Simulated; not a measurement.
The system is CdF2.

```xyz
3
Lattice="0.0000 2.6940 2.6940 2.6940 0.0000 2.6940 2.6940 2.6940 0.0000" Properties=species:S:1:pos:R:3 pbc="T T T"
Cd    0.0000    0.0000    0.0000
F     4.0410    4.0410    4.0410
F     1.3470    1.3470    1.3470
```

Program: an electronic-structure code. Alike in all runs: task band structure; potentials or basis all-electron LAPW, scalar-relativistic; no spin polarisation; cell as given; k mesh 9 × 9 × 9; smearing fermi-dirac 0.05 eV; basis error allowed 0.002 eV/atom.

Task: Order these runs on this cell by their pressure, lowest first.
A. level r2SCAN; cutoff (eV) 293
B. level PBE; cutoff (eV) 293
C. level LDA; cutoff (eV) 292

Result: C (-5.7 GPa), A (0.0 GPa), B (5.4 GPa).

Timing: 3 timed runs behind this (inputs of 3 atoms) needed 8.1 to 9.7 s of wall time each, on 2 threads of Arm Neoverse V2. The hosts were shared, so the times are rough. The program was a development build.
